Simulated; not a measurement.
## Calculated with an electronic-structure code: RbLiS, single run

The command:

```bash
dft run input.yaml --threads 1 --pin off --max-ram 2560MiB --backend cpu --events-out ev --progress --plain --runs-dir out
```

input.yaml:

```yaml
crystal:
  lattice:
    - [4.387247, 0.0, 0.0]
    - [0.0, 4.387247, 0.0]
    - [0.0, 0.0, 7.194728]
  atoms:
    - { symbol: Li, position: [0.0, 0.0, 0.0] }
    - { symbol: Li, position: [0.5, 0.5, 0.0] }
    - { symbol: S, position: [0.0, 0.5, 0.1798] }
    - { symbol: S, position: [0.5, 0.0, 0.8202] }
    - { symbol: Rb, position: [0.0, 0.5, 0.6576] }
    - { symbol: Rb, position: [0.5, 0.0, 0.3424] }
  symmetry: { tolerance: 0.0003 }
kpoints:
  mp_grid: { grid: [4, 4, 3], shift: [0, 0, 0] }
magnetization:
  spin_polarized: false
scf:
  occupations: { method: cold, width: 0.1346 }
  mixing: { algorithm: broyden, beta: 0.9 }
hamiltonian:
  pseudopotentials: { kind: paw }
  xc: pbe
basis:
  ecutwfc: 420
output:
  forces: true
  stress: true
  eigenvalues: true
  write_density: true
  write_potential: true
  elf: true
  volumetric_format: npy
```

Origin of the cell: a database entry, scaled a little.

Output (shortened):

```
SCF iter   1: F=—  HF=-8755.360841 eV  Δρ=4.66e-4  dr2=2.33e-4
SCF iter   2: F=—  HF=-8755.360648 eV  S|Δr|=    0.00e0  Δρ=4.30e-4  dr2=4.68e-4  κ⁻¹=1.0e0(r=1)
SCF iter   3: F=—  HF=-8755.360573 eV  S|Δr|=    0.00e0  Δρ=2.71e-4  dr2=1.75e-4  κ⁻¹=4.0e-2(r=2)
SCF iter   4: F=—  HF=-8755.360548 eV  S|Δr|=    0.00e0  Δρ=4.31e-5  dr2=5.86e-6  κ⁻¹=6.2e-3(r=3)
SCF iter   5: F=—  HF=-8755.360555 eV  S|Δr|=    0.00e0  Δρ=1.20e-5  dr2=1.83e-7  κ⁻¹=7.0e-4(r=4)
SCF iter   6: F=-8755.360555 eV  HF=-8755.360555 eV  S|Δr|=    0.00e0  Δρ=2.32e-6  dr2=1.27e-8
SCF 1 converged in 6 iterations: F = -8755.360555 eV  dr2 = 1.27e-8
SCF converged after 6 iterations
Stability not checked: this state was not tested for a lower state beside it, because cold or Methfessel-Paxton smearing, or corrected tetrahedra, fill the levels in a way that the test cannot read (fill_not_monotonic; […]
Free energy (F): -8755.360555 eV
Harris-Foulkes:  -8755.360555 eV  (|F-HF|=5.48e-9)
Internal energy: -8755.360555 eV  (E = F + TS)
E sigma→0 (E₀):  -8755.360555 eV
Fermi energy:    5.872102 eV
--- Per-component energies (eV) ---
  E_band       = -304.080720
  E_kinetic    = 647.106871
  E_local      = -1437.479852  (includes V_loc(G=0)·N_el)
  E_nonlocal   = 336.671949
  E_hartree    = 370.316662
  E_xc         = -480.891635
  E_vxc        = -481.723027  (∫ρ·V_xc dr)
  E_paw        = -6478.719889  (= ΣΔE_a)
  E_vpaw       = -109.292361  (= ΣTr[D̂ρ^β])
  E_aug_tail   = 0.000025  (compensation charges beyond the density's cutoff)
  E_ewald      = -1712.364686
  E_smearing   = 0.000000  (= −TS)
  Σ components = -8755.360555   (vs F -8755.360555, Δ=0.00e0)
--- Forces (eV/Å), atoms counted from 1 ---
  atom   1  Li    -0.000000     0.000000     0.000000
  atom   2  Li    -0.000000     0.000000     0.000000
  atom   3  S      0.000000     0.000000    -0.128580
  atom   4  S      0.000000     0.000000     0.128580
  atom   5  Rb     0.000000     0.000000     0.008990
  atom   6  Rb     0.000000     0.000000    -0.008990
  max |Σ_I F_I| component: 0.0 eV/Å
--- Stress (GPa, compression-positive) ---
        0.984645       0.000000       0.000000
        0.000000       0.984645       0.000000
        0.000000       0.000000       1.159749
  P = ⅓ Tr σ = 1.0430 GPa (10.430 kbar)
```

Time: 3.2 s on 1 thread of Intel(R) Xeon(R) CPU @ 2.80GHz (Skylake/Cascade Lake), with other jobs on the host, peak memory 0.39 GiB, from the program's own first density.
